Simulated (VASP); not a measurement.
# ZrS2 in VASP: single point with PBE+D3(BJ)

Aim: the single point of ZrS2 with PBE+D3(BJ).

Everything below comes from runs of VASP 6.6.1. Logs are shortened: lines on timing, memory, paths and dates and some standing lists are left out, and cuts for length are marked.

### 1 The slab as given

The cell holds a slab with vacuum, 6 atoms: a = 3.649 Å, b = 3.649 Å, c = 23.334 Å, α = 90.00°, β = 90.00°, γ = 120.00°.

### 2 Single point, PBE+D3(BJ)

File INCAR:

```
SYSTEM = ZrS2
ALGO = Fast
DIPOL = 0.5 0.5 0.383
EDIFF = 1E-6
ENCUT = 520
GGA = PE
IDIPOL = 3
ISIF = 2
ISMEAR = 0
IVDW = 12
LASPH = .True.
LCHARG = .True.
LDIPOL = .True.
LELF = .True.
LREAL = .False.
LVACPOTAV = .True.
LVHAR = .True.
LWAVE = .False.
NBANDS = 33
NELM = 100
PREC = Accurate
SIGMA = 0.05
```

File KPOINTS:

```
k-points
0
Gamma
  9 9 1
  0 0 0
```

File POSCAR:

```
ZrS2
1.0
    3.6485684075      0.0000000000      0.0000000000
   -1.8242842038      3.1597529283      0.0000000000
    0.0000000000      0.0000000000     23.3341557768
S Zr
4 2
Direct
    0.6666666667      0.3333333333      0.1928503453
    0.3333333333      0.6666666667      0.3176518691
    0.8333333333      1.0000000000      0.4474192857
    0.5000000000      1.3333333333      0.5722191598
    0.0000000000      0.0000000000      0.2553452786
    0.1666666667      0.6666666667      0.5097280300
```

Potentials or basis: VASP PAW PBE potentials, release 64 (S, Zr_sv).

Command:

```console
$ cat potpaw_PBE.64/S/POTCAR potpaw_PBE.64/Zr_sv/POTCAR > POTCAR
$ mpirun -np 1 vasp_std > vasp.out
```

OUTCAR:

```text
SYSTEM = ZrS2
   EDIFF = 1E-6
   ENCUT = 520
   GGA = PE
   ISIF = 2
   ISMEAR = 0
   IVDW = 12
   LASPH = .True.
   LREAL = .False.
   NELM = 100
   PREC = Accurate
 IVDW          = 12

 ion  position               nearest neighbor table
   1  0.667  0.333  0.193-   5 2.56   5 2.56   5 2.56
   2  0.333  0.667  0.318-   5 2.56   5 2.56   5 2.56
   3  0.833  0.000  0.447-   6 2.56   6 2.56   6 2.56
   4  0.500  0.333  0.572-   6 2.56   6 2.56   6 2.56
   5  0.000  0.000  0.255-   2 2.56   2 2.56   2 2.56   1 2.56   1 2.56   1 2.56
   6  0.167  0.667  0.510-   3 2.56   3 2.56   3 2.56   4 2.56   4 2.56   4 2.56

  LATTYP: Found a hexagonal cell.
 ALAT       =     3.6485684075
 C/A-ratio  =     6.3954277872

  Lattice vectors:

 A1 = (   3.6485684075,   0.0000000000,   0.0000000000)
 A2 = (  -1.8242842038,   3.1597529283,   0.0000000000)
 A3 = (   0.0000000000,   0.0000000000,  23.3341557768)

Analysis of symmetry for initial positions (statically):
=====================================================================
 Subroutine PRICEL returns:
 Original cell was already a primitive cell.

 Routine SETGRP: Setting up the symmetry group for a
 hexagonal supercell.

 Subroutine GETGRP returns: Found  2 space group operations
 (whereof  1 operations were pure point group operations)
 out of a pool of 24 trial point group operations.

The static configuration has the point symmetry C_1 .
 The point group associated with its full space group is S_2 .

Analysis of symmetry for dynamics (positions and initial velocities):
=====================================================================
 Subroutine PRICEL returns:
 Original cell was already a primitive cell.

 Routine SETGRP: Setting up the symmetry group for a
 hexagonal supercell.

 Subroutine GETGRP returns: Found  2 space group operations
 (whereof  1 operations were pure point group operations)
 out of a pool of 24 trial point group operations.

The dynamic configuration has the point symmetry C_1 .
 The point group associated with its full space group is S_2 .

 Subroutine INISYM returns: Found  2 space group operations
 (whereof  1 operations are pure point group operations),
 and found     1 'primitive' translations

----------------------------------------------------------------------------------------

                                     Primitive cell

  volume of cell :     269.0096

  direct lattice vectors                    reciprocal lattice vectors
     3.648568407  0.000000000  0.000000000     0.274080102  0.158240220  0.000000000
    -1.824284204  3.159752928  0.000000000     0.000000000  0.316480441  0.000000000
     0.000000000  0.000000000 23.334155777     0.000000000  0.000000000  0.042855632

  length of vectors
     3.648568407  3.648568407 23.334155777     0.316480441  0.316480441  0.042855632

  position of ions in fractional coordinates (direct lattice)
     0.666666667  0.333333333  0.192850345
     0.333333333  0.666666667  0.317651869
     0.833333333  0.000000000  0.447419286
     0.500000000  0.333333333  0.572219160
     0.000000000  0.000000000  0.255345279
     0.166666667  0.666666667  0.509728030

  ion indices of the primitive-cell ions
   primitive index   ion index
                 1           1
                 2           2
                 3           3
                 4           4
                 5           5
                 6           6

----------------------------------------------------------------------------------------

 KPOINTS: k-points

Automatic generation of k-mesh.
 Grid dimensions read from file:
 generate k-points for:    9    9    1

 Generating k-lattice:

  Cartesian coordinates                     Fractional coordinates (reciprocal lattice)
     0.030453345  0.017582247  0.000000000     0.111111111 -0.000000000  0.000000000
     0.000000000  0.035164493  0.000000000     0.000000000  0.111111111  0.000000000
     0.000000000  0.000000000  0.042855632     0.000000000  0.000000000  1.000000000

  Length of vectors
     0.035164493  0.035164493  0.042855632

  Shift w.r.t. Gamma in fractional coordinates (k-lattice)
     0.000000000  0.000000000  0.000000000

 Subroutine IBZKPT returns following result:
 ===========================================

 Found     41 irreducible k-points:

 Following reciprocal coordinates:
            Coordinates               Weight
  0.000000  0.000000  0.000000      1.000000
  0.111111  0.000000  0.000000      2.000000
  0.000000  0.111111  0.000000      2.000000
 -0.111111  0.111111  0.000000      2.000000
  0.222222  0.000000  0.000000      2.000000
  0.000000  0.222222  0.000000      2.000000
[... 16 lines left out ...]
  0.333333  0.111111  0.000000      2.000000
 -0.111111  0.444444  0.000000      2.000000
 [... further k-points ...]
   k-points           NKPTS =     41   k-points in BZ     NKDIM =     41   number of bands    NBANDS=     33
   number of dos      NEDOS =    301   number of ions     NIONS =      6
   total plane-waves  NPLWV = 141120
   dimension x,y,z NGX =    28 NGY =   28 NGZ =  180
   dimension x,y,z NGXF=    56 NGYF=   56 NGZF=  360
   ions per type =               4   2
   NGX,Y,Z   is equivalent  to a cutoff of  12.76, 12.76, 12.82 a.u.
   NGXF,Y,Z  is equivalent  to a cutoff of  25.52, 25.52, 25.65 a.u.
 SYSTEM =  ZrS2
   PREC   = accura    normal or accurate (medium, high low for compatibility)
   ISTART =      0    job   : 0-new  1-cont  2-samecut
   ICHARG =      2    charge: 1-file 2-atom 10-const
   ISPIN  =      1    spin polarized calculation?
   LNONCOLLINEAR =      F non collinear calculations
   LSORBIT =      F    spin-orbit coupling
   LASPH  =      T    aspherical Exc in radial PAW
   ENCUT  =  520.0 eV  38.22 Ry    6.18 a.u.   6.78  6.78 43.39*2*pi/ulx,y,z
   NELM   =    100;   NELMIN=  2; NELMDL= -5     # of ELM steps
   EDIFF  = 0.1E-05   stopping-criterion for ELM
   LREAL  =      F    real-space projection
   EDIFFG = 0.1E-04   stopping-criterion for IOM
   NSW    =      0    number of steps for IOM
   IBRION =     -1    ionic relax: 0-MD 1-quasi-New 2-CG
   NFREE  =      0    steps in history (QN), initial steepest desc. (CG)
   ISIF   =      2    stress and relaxation
   ISYM   =      2    0-nonsym 1-usesym 2-fastsym
   POTIM  = 0.5000    time-step for ionic-motion
   TEBEG  =    0.0;   TEEND  =   0.0 temperature during run
   PSTRESS=    0.0 pullay stress
   NELECT =      48.0000    total number of electrons
   NUPDOWN=      -1.0000    fix difference up-down
   EMIN   =  10.00;   EMAX   =-10.00  energy-range for DOS
   EFERMI =   0.00;   METHOD = LEGACY
   ISMEAR =     0;   SIGMA  =   0.05  broadening in eV -4-tet -1-fermi 0-gaus
   EFERMI_NEDOS =   21; number of points for ismear=-14 and -15
   IALGO  =     68    algorithm
   IMIX   =      4    mixing-type and parameters
     AMIX     =   0.40;   BMIX     =  1.00
     AMIX_MAG =   1.60;   BMIX_MAG =  1.00
  volume/ion in A,a.u.               =      44.83       302.56
  Fermi-wavevector in a.u.,A,eV,Ry     =   0.921650  1.741666 11.557314  0.849439
  Thomas-Fermi vector in A             =   2.047090
   LORBIT       =      0    0 simple, 1 ext, 2 COOP (PROOUT), +10 PAW based schemes
   GGA     = PE    functional components
   LHFCALC =     F    Hartree Fock is set to
   AEXX    =    0.0000 exact exchange contribution
   IVDW    =    12    specifies the selected vdW correction
   LEPSILON=     F    determine dielectric tensor
   LRPA    =     F    only Hartree local field effects (RPA)
 non-spin polarized calculation
 RMM-DIIS sequential band-by-band and
 Gauss-broadening in eV      SIGMA  =   0.05
  energy-cutoff  :      520.00
  volume of cell :      269.01
 maximum number of plane-waves:      7280
   NGX = 13   NGY = 13   NGZ = 87

 dipolmoment           0.000000      0.000000     -0.000109 electrons x Angstroem

 number of electron      48.0000002 magnetization

 dipolmoment           0.000000      0.000000      0.000941 electrons x Angstroem

 Free energy of the ion-electron system (eV)
  ---------------------------------------------------
  ext. energy  EPLUGINS =         0.00000000
  ---------------------------------------------------
  free energy    TOTEN  =       -42.80605832 eV

  energy without entropy =      -42.80605832  energy(sigma->0) =      -42.80605832

 E-fermi :  -0.4879     XC(G=0):  -5.2554

 val. band max:       -0.8313964350   @ k =   0.0000   0.0000   0.0000
 cond. band min:       0.1114690215   @ k =   0.4444   0.0000   0.0000
 fundamental gap:      0.9428654565
 Fermi energy:        -0.4878687271

 k-point     1 :       0.0000    0.0000    0.0000
  band No.  band energies     occupation
      1     -49.7220      2.00000
      2     -49.7164      2.00000
      3     -27.7920      2.00000
      4     -27.7863      2.00000
      5     -27.6311      2.00000
      6     -27.6298      2.00000
[... 25 lines left out ...]
     32       4.7413      0.00000
     33       5.0595      0.00000

 k-point     2 :       0.1111    0.0000    0.0000
  band No.  band energies     occupation
      1     -49.7196      2.00000
      2     -49.7140      2.00000
      3     -27.7849      2.00000
      4     -27.7792      2.00000
      5     -27.6641      2.00000
      6     -27.6585      2.00000
[... 25 lines left out ...]
     32       3.9108      0.00000
     33       4.2708      0.00000
[... 754 lines left out ...]
     32       4.3267      0.00000
     33       4.9898      0.00000

 k-point    24 :      -0.1111    0.4444    0.0000
  band No.  band energies     occupation
      1     -49.7033      2.00000
      2     -49.6977      2.00000
      3     -27.8672      2.00000
      4     -27.8616      2.00000
      5     -27.7354      2.00000
      6     -27.7297      2.00000
[... 25 lines left out ...]
     32       4.2904      0.00000
     33       5.2243      0.00000

 [... further k-points ...]

------------------------ aborting loop because EDIFF is reached ----------------------------------------

 Edisp (eV)   -1.76202

 E8    (eV) :    -0.7718

  FORCE on cell =-STRESS in cart. coord.  units (eV):
  Direction    XX          YY          ZZ          XY          YZ          ZX
  --------------------------------------------------------------------------------------
  -------------------------------------------------------------------------------------
  Total      -0.19429    -0.17828    -0.02208     0.05271     0.08477     0.07502
  in kB      -1.15715    -1.06179    -0.13148     0.31390     0.50490     0.44682
  external pressure =       -0.78 kB  Pullay stress =        0.00 kB

 VOLUME and BASIS-vectors are now :
 -----------------------------------------------------------------------------
  energy-cutoff  :      520.00
  volume of cell :      269.01
      direct lattice vectors                 reciprocal lattice vectors
     3.648568407  0.000000000  0.000000000     0.274080102  0.158240220  0.000000000
    -1.824284204  3.159752928  0.000000000     0.000000000  0.316480441  0.000000000
     0.000000000  0.000000000 23.334155777     0.000000000  0.000000000  0.042855632

 POSITION                                       TOTAL-FORCE (eV/Angst)
 -----------------------------------------------------------------------------------
      1.82428      1.05325      4.50000        -0.005425     -0.003139     -0.007251
     -0.00000      2.10650      7.41214        -0.021424     -0.016889      0.006114
      3.04047      0.00000     10.44015         0.021424      0.016889     -0.006114
      1.21619      1.05325     13.35225         0.005425      0.003139      0.007251
      0.00000      0.00000      5.95827         0.006374     -0.000930     -0.000006
     -0.60809      2.10650     11.89407        -0.006374      0.000930      0.000006
 -----------------------------------------------------------------------------------
    total drift:                               -0.000081     -0.000060      0.132510

  FREE ENERGIE OF THE ION-ELECTRON SYSTEM (eV)
  ---------------------------------------------------
  free  energy   TOTEN  =       -44.5680827363 eV

  energy  without entropy=      -44.5680827363  energy(sigma->0) =      -44.56808274

 vacuum level on the upper side and lower side of the slab         5.539         5.524
```

It took 6.2 min on 1 thread of Intel Xeon 6975P-C (Granite Rapids), shared host; peak memory 0.55 GiB.

What came out:

- Free energy: -44.5681 eV
- Largest force: 0.028 eV/Å
- Band gap on the k mesh: 0.94 eV, indirect (least direct gap 1.64 eV)
- Dispersion energy per atom: -0.294 eV
- Ionisation potential of the upper face: 6.37 eV

Forces on the atoms (eV/Å):
```
S   -0.005 -0.003 -0.007
S   -0.021 -0.017  0.006
S    0.021  0.017 -0.006
S    0.005  0.003  0.007
Zr   0.006 -0.001  0.000
Zr  -0.006  0.001  0.000
```

Levels at points of the mesh, in eV from the valence-band top:
```
           k point  band 21  band 22  band 23  band 24  band 25  band 26  band 27  band 28
(0.00, 0.00, 0.00)    -0.11    -0.06    -0.05     0.00     1.64     1.64     1.65     1.65
```
